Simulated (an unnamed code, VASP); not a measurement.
**GeSe: VASP beside the unnamed code**

INCAR

```
PREC = Accurate
ENCUT = 520
EDIFF = 1E-7
ISMEAR = -1
SIGMA = 0.05
LREAL = F
LASPH = T
NELM = 100
ALGO = Normal
ISIF = 2
LWAVE = F
LCHARG = F
GGA = PE
NBANDS = 17
```

File KPOINTS:

```
Automatic mesh
0
Gamma
  8 8 8
```

POSCAR

```
GeSe
1.0
    0.0000000000      2.7511221876      2.7511221876
    2.7511221876      0.0000000000      2.7511221876
    2.7511221876      2.7511221876      0.0000000000
Se Ge
1 1
Direct
    0.5000000000      0.5000000000      0.5000000000
    0.0000000000      0.0000000000      0.0000000000
```

The input input.yaml:

```yaml
crystal:
  lattice:
    - [0.0, 2.7511221876, 2.7511221876]
    - [2.7511221876, 0.0, 2.7511221876]
    - [2.7511221876, 2.7511221876, 0.0]
  atoms:
    - { symbol: Se, position: [0.5, 0.5, 0.5] }
    - { symbol: Ge, position: [0.0, 0.0, 0.0] }
hamiltonian:
  xc: pbe
  pseudopotentials: { kind: paw }
kpoints:
  mp_grid: { grid: [8, 8, 8] }
scf:
  occupations: { method: fermi_dirac, width: 0.05 }
output:
  forces: true
  stress: true
  eigenvalues: true
```

Change from the starting cell: volume scaled by 0.94.

Alike in both runs: task single point; functional PBE; k mesh 8 × 8 × 8; occupations fermi-dirac, width 0.05 eV; no spin polarisation.

```csv
,VASP,unnamed code
version,VASP 6.6.1,unnamed code
potentials or method,"VASP PAW PBE potentials, release 64 (Se, Ge_d)",unnamed-code PAW
plane-wave cutoff (eV),520,420
valence electrons in the cell,20,30
```

```csv
,VASP,unnamed code,unnamed code less VASP
gap on the k mesh at the Fermi level (eV),0.36,0.35,-0.002
least direct gap on the mesh (eV),0.36,0.35,-0.002
pressure (GPa),6.1,6.0,-0.07
```

With one functional, cell and mesh, what is left measures potentials, basis and numerics. The two sets of potentials don't hold the same shells in valence.

A k mesh can miss the band edges.

How long it took:

|  | VASP | unnamed code |
| --- | --- | --- |
| wall time | not given | 1.1 s |
| run on | 1 core | 1 thread |
| processor | Intel Xeon Platinum 8488C (Sapphire Rapids) | Intel Xeon at 2.3 GHz |
| launch command | `mpirun -np 1 vasp_std > vasp.out` | `dft run input.yaml --threads 1 --pin off --max-ram 3584MiB --backend cpu --events-out ev --progress --plain --runs-dir out` |

Each run was timed once on a host shared with other jobs, which can slow it. A time includes anything else that the run computed. The unnamed code was a development build.
